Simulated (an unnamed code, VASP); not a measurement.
## One calculation of SnS, two programs

```
Sn S
1.0
     0.00000    2.95688    2.95688
     2.95688    0.00000    2.95688
     2.95688    2.95688    0.00000
Sn S
1 1
Direct
  0.50000 0.50000 0.50000
  0.00000 0.00000 0.00000
```

Change from the starting cell: volume scaled by 1.06.

Alike in both runs: task single point; functional PBEsol; k mesh 8 × 8 × 8; occupations fermi-dirac, width 0.05 eV; no spin polarisation.

```csv
,VASP,unnamed code
version,VASP 6.6.1,unnamed code
potentials or method,"VASP PAW PBE potentials, release 64 (Sn_d, S)",unnamed-code PAW
plane-wave cutoff (eV),520,420
valence electrons in the cell,20,20
```

```tsv
	VASP	unnamed code	unnamed code less VASP
gap on the k mesh at the Fermi level (eV)	0.45	0.45	+0.001
least direct gap on the mesh (eV)	0.45	0.45	+0.001
pressure (GPa)	-4.6	-4.6	+0.01
```

Caveats: spin-orbit coupling is left out, which moves the levels of the heavy elements; the PAW data sets were made with another functional, which shifts forces and pressure a little (VASP); the PAW data sets come from PBE, with cores solved anew for the run's functional, which leaves a small shift of forces and pressure (unnamed code). A k mesh can miss the band edges.

How long it took:

|  | VASP | unnamed code |
| --- | --- | --- |
| wall time | not given | 1.6 s |
| run on | 1 core | 1 thread |
| processor | Intel Xeon Platinum 8488C (Sapphire Rapids) | Intel Xeon at 2.3 GHz |
| launch command | `mpirun -np 1 vasp_std > vasp.out` | `dft run input.yaml --threads 1 --pin off --max-ram 3584MiB --backend cpu --events-out ev --progress --plain --runs-dir out` |

Each time is that of a single run on a shared host, so it is rough. A time includes anything else that the run computed. The unnamed code was a development build.
